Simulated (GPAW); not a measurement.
# TiRh (P4/mmm) in GPAW: convergence with k mesh

Aim: find how far k mesh must go before the results for TiRh settle, at LDA. This setting moves, with any that are tied to it; all else stays.

All numbers are computed with GPAW 26.7.0; they aren't measurements. Logs are shortened: lines on timing, memory, paths and dates and some standing lists are left out, and cuts for length are marked. The log counts tension as positive stress, the text compression.

## (1) The structure

The structure is tetragonal, space group P4/mmm (No. 123). Conventional cell: a = 2.988 Å, b = 2.988 Å, c = 3.350 Å, α = 90.00°, β = 90.00°, γ = 90.00°. Rh (site symmetry 4/mmm) has 8 Ti at 2.70 Å and 4 Rh at 2.99 Å as nearest neighbours. Ti (site symmetry 4/mmm) has 8 Rh at 2.70 Å and 4 Ti at 2.99 Å as nearest neighbours.

## (2) With k mesh 2 × 2 × 2

Input file run.py:

```python
from ase.dft.bandgap import bandgap
from ase.io import read, write
from ase.units import GPa
from gpaw import GPAW, PW

atoms = read('POSCAR')

calc = GPAW(mode=PW(600),
            xc='LDA',
            kpts={'size': (2, 2, 2), 'gamma': True},
            occupations={'name': 'fermi-dirac', 'width': 0.05},
            nbands=26,
            convergence={'density': 1e-05, 'energy': 1e-05},
            maxiter=100,
            txt='gpaw.txt')
atoms.calc = calc
energy = atoms.get_potential_energy()
forces = atoms.get_forces()
stress = atoms.get_stress()
calc.write('gs.gpw')
write('result.traj', atoms)
print(f'Energy: {energy:.6f} eV')
print('Forces (eV/A):')
print(forces.round(4))
print('Stress (GPa):', (stress / GPa).round(3))
print('Fermi level:', round(calc.get_fermi_level(), 4), 'eV')
print(f'Gap: {bandgap(calc)[0]:.4f} eV, direct: {bandgap(calc, direct=True)[0]:.4f} eV')
```

Input file POSCAR:

```
TiRh
1.0
    2.9880000000      0.0000000000      0.0000000000
    0.0000000000      2.9880000000      0.0000000000
    0.0000000000      0.0000000000      3.3500000000
Rh Ti
1 1
Direct
    0.0000000000      0.0000000000      0.0000000000
    0.5000000000      0.5000000000      0.5000000000
```

Potentials or basis: the program's PAW data sets (release 1.2.1) made for this functional, pw.

On the command line:

```console
OMP_NUM_THREADS=1 python run.py
```

It took 4.3 s on 1 thread of Arm Neoverse V2, shared host; peak memory 0.14 GiB.

Results:

```yaml
Free_energy: -16.3728 eV
Pressure: -7.9 GPa
Band_gap_on_the_k_mesh: none (metal or under the smearing width)
```

## (3) With k mesh 3 × 3 × 3

Edit run.py of step 2 so:

```diff
@@ -9,3 +9,3 @@
             xc='LDA',
-            kpts={'size': (2, 2, 2), 'gamma': True},
+            kpts={'size': (3, 3, 3), 'gamma': True},
             occupations={'name': 'fermi-dirac', 'width': 0.05},
```

POSCAR is that of step 2.

Potentials or basis: the program's PAW data sets (release 1.2.1) made for this functional, pw.

On the command line:

```console
OMP_NUM_THREADS=1 python run.py
```

Run time: 4.3 s. Hardware: 1 thread of Arm Neoverse V2, shared host; peak memory 0.14 GiB.

Results:

```
Free energy            : -17.8777 eV
Pressure               : -12.3 GPa
Band gap on the k mesh : none (metal or under the smearing width)
```

## (4) With k mesh 4 × 4 × 4

Edit run.py of step 3 so:

```diff
@@ -9,3 +9,3 @@
             xc='LDA',
-            kpts={'size': (3, 3, 3), 'gamma': True},
+            kpts={'size': (4, 4, 4), 'gamma': True},
             occupations={'name': 'fermi-dirac', 'width': 0.05},
```

POSCAR is that of step 3.

On the command line:

```console
OMP_NUM_THREADS=1 python run.py
```

Wall time 9.5 s (1 thread of Arm Neoverse V2, shared host); peak memory 0.15 GiB.

What came out:

| Quantity | Value |
| --- | --- |
| Free energy | -17.6643 eV |
| Pressure | -11.4 GPa |
| Band gap on the k mesh | none (metal or under the smearing width) |

## (5) With k mesh 5 × 5 × 4

Edit run.py of step 4 so:

```diff
@@ -9,3 +9,3 @@
             xc='LDA',
-            kpts={'size': (4, 4, 4), 'gamma': True},
+            kpts={'size': (5, 5, 4), 'gamma': True},
             occupations={'name': 'fermi-dirac', 'width': 0.05},
```

POSCAR is that of step 4.

On the command line:

```console
OMP_NUM_THREADS=1 python run.py
```

Run time: 9.2 s. Hardware: 1 thread of Arm Neoverse V2, shared host; peak memory 0.15 GiB.

It converged, with:

```yaml
Free_energy: -17.7508 eV
Pressure: -11.5 GPa
Band_gap_on_the_k_mesh: none (metal or under the smearing width)
```

## (6) With k mesh 6 × 6 × 5

Edit run.py of step 5 so:

```diff
@@ -9,3 +9,3 @@
             xc='LDA',
-            kpts={'size': (5, 5, 4), 'gamma': True},
+            kpts={'size': (6, 6, 5), 'gamma': True},
             occupations={'name': 'fermi-dirac', 'width': 0.05},
```

POSCAR is that of step 5.

Potentials or basis: the program's PAW data sets (release 1.2.1) made for this functional, pw.

On the command line:

```console
OMP_NUM_THREADS=1 python run.py
```

Run time: 14 s. Hardware: 1 thread of Arm Neoverse V2, shared host; peak memory 0.15 GiB.

It converged, with:

| Property | Result |
| --- | --- |
| Free energy | -17.6306 eV |
| Pressure | -10.8 GPa |
| Band gap on the k mesh | none (metal or under the smearing width) |

## (7) With k mesh 7 × 7 × 6

Edit run.py of step 6 so:

```diff
@@ -9,3 +9,3 @@
             xc='LDA',
-            kpts={'size': (6, 6, 5), 'gamma': True},
+            kpts={'size': (7, 7, 6), 'gamma': True},
             occupations={'name': 'fermi-dirac', 'width': 0.05},
```

POSCAR is that of step 6.

On the command line:

```console
OMP_NUM_THREADS=1 python run.py
```

Run time: 18 s. Hardware: 1 thread of Arm Neoverse V2, shared host; peak memory 0.16 GiB.

The run converged. Its results:

```
Free energy            : -17.6879 eV
Pressure               : -11.4 GPa
Band gap on the k mesh : none (metal or under the smearing width)
```

## (8) With k mesh 8 × 8 × 7

Edit run.py of step 7 so:

```diff
@@ -9,3 +9,3 @@
             xc='LDA',
-            kpts={'size': (7, 7, 6), 'gamma': True},
+            kpts={'size': (8, 8, 7), 'gamma': True},
             occupations={'name': 'fermi-dirac', 'width': 0.05},
```

POSCAR is that of step 7.

On the command line:

```console
OMP_NUM_THREADS=1 python run.py
```

It took 27 s on 1 thread of Arm Neoverse V2, shared host; peak memory 0.17 GiB.

Results (log left out):

- Free energy: -17.6822 eV
- Pressure: -11.3 GPa
- Band gap on the k mesh: none (metal or under the smearing width)

## (9) With k mesh 10 × 10 × 9

Edit run.py of step 8 so:

```diff
@@ -9,3 +9,3 @@
             xc='LDA',
-            kpts={'size': (8, 8, 7), 'gamma': True},
+            kpts={'size': (10, 10, 9), 'gamma': True},
             occupations={'name': 'fermi-dirac', 'width': 0.05},
```

POSCAR is that of step 8.

Potentials or basis: the program's PAW data sets (release 1.2.1) made for this functional, pw.

On the command line:

```console
OMP_NUM_THREADS=1 python run.py
```

Run time: 44 s. Hardware: 1 thread of Arm Neoverse V2, shared host; peak memory 0.19 GiB.

The run converged. Its results:

* Free energy: -17.6810 eV
* Pressure: -11.4 GPa
* Band gap on the k mesh: none (metal or under the smearing width)

## (10) With k mesh 12 × 12 × 11

Edit run.py of step 9 so:

```diff
@@ -9,3 +9,3 @@
             xc='LDA',
-            kpts={'size': (10, 10, 9), 'gamma': True},
+            kpts={'size': (12, 12, 11), 'gamma': True},
             occupations={'name': 'fermi-dirac', 'width': 0.05},
```

POSCAR is that of step 9.

Potentials or basis: the program's PAW data sets (release 1.2.1) made for this functional, pw.

On the command line:

```console
OMP_NUM_THREADS=1 python run.py
```

gpaw.txt:

```text
__  _  _
 | _ |_)|_||  |
 |__||  | ||/\| - 26.7.0

Input parameters:
  mode=PW(ecut=600.0),
  convergence={'density': 1e-05, 'energy': 1e-05},
  kpts=MonkhorstPack(size=(12, 12, 11), gamma=True),
  maxiter=100,
  nbands=26,
  occupations=Occupations(name='fermi-dirac', width=0.05),
  xc=XC(name='LDA')

Diagonalizing LCAO Hamiltonian
Converting LCAO to pw mode
   .------.
  /|      |
 * |      |
 | |  Ti  |
 | .------.
 |/      /
 Rh-----*

Atoms  # Å, Bohr magnetons
|   | symbol |        x |        y |        z |    initial magnetic moments |
|---|--------|----------|----------|----------|-----------------------------|
| 0 |     Rh | 0.000000 | 0.000000 | 0.000000 | ( 0.0000,  0.0000,  0.0000) |
| 1 |     Ti | 1.494000 | 1.494000 | 1.675000 | ( 0.0000,  0.0000,  0.0000) |

Unit cell  # Å
| periodic |        x |        y |        z |  lengths |    angles |
|----------|----------|----------|----------|----------|-----------|
|      yes | 2.988000 | 0.000000 | 0.000000 | 2.988000 | 90.000000 |
|      yes | 0.000000 | 2.988000 | 0.000000 | 2.988000 | 90.000000 |
|      yes | 0.000000 | 0.000000 | 3.350000 | 3.350000 | 90.000000 |

Number of symmetries: 16
Symmetry operations  # r_c * U_cc + t_c -> r_c
|    | kind |            matrix            |
|----|------|------------------------------|
|  0 |  E   |  1, 0, 0,  0, 1, 0,  0, 0, 1 |
|  1 |  σ   |  1, 0, 0,  0, 1, 0,  0, 0,-1 |
|  2 |  σ   |  1, 0, 0,  0,-1, 0,  0, 0, 1 |
|  3 |  C2  |  1, 0, 0,  0,-1, 0,  0, 0,-1 |
|  4 |  σ   |  0, 1, 0,  1, 0, 0,  0, 0, 1 |
|  5 |  C2  |  0, 1, 0,  1, 0, 0,  0, 0,-1 |
|  6 |  C4  |  0, 1, 0, -1, 0, 0,  0, 0, 1 |
|  7 |  S4  |  0, 1, 0, -1, 0, 0,  0, 0,-1 |
|  8 |  C4  |  0,-1, 0,  1, 0, 0,  0, 0, 1 |
|  9 |  S4  |  0,-1, 0,  1, 0, 0,  0, 0,-1 |
| 10 |  σ   |  0,-1, 0, -1, 0, 0,  0, 0, 1 |
| 11 |  C2  |  0,-1, 0, -1, 0, 0,  0, 0,-1 |
| 12 |  σ   | -1, 0, 0,  0, 1, 0,  0, 0, 1 |
| 13 |  C2  | -1, 0, 0,  0, 1, 0,  0, 0,-1 |
[... 101 lines left out ...]

eigensolver:
  PPCG
  Converge bands: occupied
  niter=2

density mixing:
  MSR1-Mixer
  Pratt-step length: 0.05
  Maximum mixing coefficient: 0.75
  Old densities: 10
  SVD Regularization: 0.005
  Good broyden scale: 1.0
  Trust region scale: 1.0
  Backstep threshold: 4.0
  History deletion threshold: 6.0
  Fourier metric: weight=20.0, sigma=0.015

occupation numbers:
  Fermi-Dirac:
    width: 0.0500  # eV

poisson solver:
  ecut: 4800.0  # eV

xc functional:
  name: None

convergence criteria:
- Maximum integral of absolute [dens]ity change: 1e-05 electrons / valence electron
- Maximum [total energy] change in last 3 cyles: 1e-05 eV / valence electron
- Maximum integral of absolute [eigenst]ate change: 4e-08 eV^2 / valence electron
maximum number of iterations: 100

SCF iterations
|iter     | |      energy | eigst |  dens |
|---------|-|-------------|-------|-------|
|iter:   1| |  -19.047320 | +0.14 |       |
|iter:   2| |  -18.560172 | -2.32 | -1.06 |
|iter:   3| |  -17.859067 | -1.95 | -1.15 |
|iter:   4| |  -17.675835 | -2.22 | -1.47 |
|iter:   5| |  -17.670480 | -3.75 | -2.14 |
|iter:   6| |  -17.667666 | -3.39 | -2.31 |
|iter:   7| |  -17.667731 | -5.59 | -3.28 |
|iter:   8| |  -17.667750c| -5.92 | -3.63 |
|iter:   9| |  -17.667749c| -7.53c| -4.21 |
|iter:  10| |  -17.667748c| -8.26c| -4.62 |
|iter:  11| |  -17.667748c| -8.62c| -5.85c|

Converged in 11 steps
Energy contributions relative to reference atoms: (reference = -153183.079293)

Energy contributions:
  Kinetic:          -1.109683
  Coulomb:          -2.482885
  Zero:             -0.055950
  External:          0.000000
  Xc:              -14.007516
  Entropy:          -0.023429
  Spinorbit:         0.000000
  ----------------------------
  Free energy:     -17.679463
  Extrapolated:    -17.667748

dipole moment: (-9.078268, -9.078268, -10.178111)  # |e|*Ang

Fermi level: 10.475
Eigenvalues  # (at kpt = [-0.000, -0.000, 0.000])
| band index |      eig [eV] | occ [0-2] |
|------------|---------------|-----------|
|          0 |       -46.382 |     2.000 |
|        ... |               |           |
|          5 |       -22.793 |     2.000 |
|          6 |       -22.793 |     2.000 |
|          7 |         3.066 |     2.000 |
|          8 |         5.303 |     2.000 |
|          9 |         5.422 |     2.000 |
|         10 |         8.056 |     2.000 |
[... 8 lines left out ...]
|         19 |        20.381 |     0.000 |
|         20 |        20.381 |     0.000 |
|        ... |               |           |
|         25 |        29.258 |     0.000 |

No gap
No difference between direct/indirect transitions

Forces  # eV/Ang
|        x |       y |       z |
|----------|---------|---------|
|  0.00000 | 0.00000 | 0.00000 |  # Rh   0
| -0.00000 | 0.00000 | 0.00000 |  # Ti   1

Stress tensor  # eV/Ang^3
|        x |        y |        z |
|----------|----------|----------|
| 0.074495 | 0.000000 | 0.000000 |
| 0.000000 | 0.074495 | 0.000000 |
| 0.000000 | 0.000000 | 0.061864 |

# Writing to gs.gpw (mode='')
```

stdout:

```text
Energy: -17.667748 eV
Forces (eV/A):
[[ 0.  0.  0.]
 [-0.  0.  0.]]
Stress (GPa): [11.935 11.935  9.912  0.     0.     0.   ]
Fermi level: 10.4752 eV
Gap: 0.0000 eV, direct: 0.0000 eV
```

It took 71 s on 1 thread of Arm Neoverse V2, shared host; peak memory 0.24 GiB.

Results:

```yaml
Free_energy: -17.6795 eV
Pressure: -11.3 GPa
Band_gap_on_the_k_mesh: none (metal or under the smearing width)
```

## (11) Result

```tsv
k mesh	energy less the tightest run, at zero smearing (meV/atom)	pressure (GPa)	SCF cycles	CPU time (s)	peak memory (GiB)
2 × 2 × 2	653.06	-7.85	12	4.3	0.14
3 × 3 × 3	-95.12	-12.35	11	4.3	0.14
4 × 4 × 4	7.88	-11.38	11	9.5	0.15
5 × 5 × 4	-35.13	-11.52	12	9.2	0.15
6 × 6 × 5	24.57	-10.79	12	14	0.15
7 × 7 × 6	-3.83	-11.45	11	18	0.16
8 × 8 × 7	-1.81	-11.34	12	27	0.17
10 × 10 × 9	-0.46	-11.35	11	44	0.19
12 × 12 × 11	0.00	-11.26	11	71	0.24
```

Against the tightest run, the energy stays within 1 meV/atom from 10 × 10 × 9 on; the pressure stays within 0.1 GPa from 8 × 8 × 7 on. Meshes of other sizes hit other points, so gaps and Fermi surfaces needn't settle smoothly. The tightest run that finished is the yardstick and may itself not be fully converged.
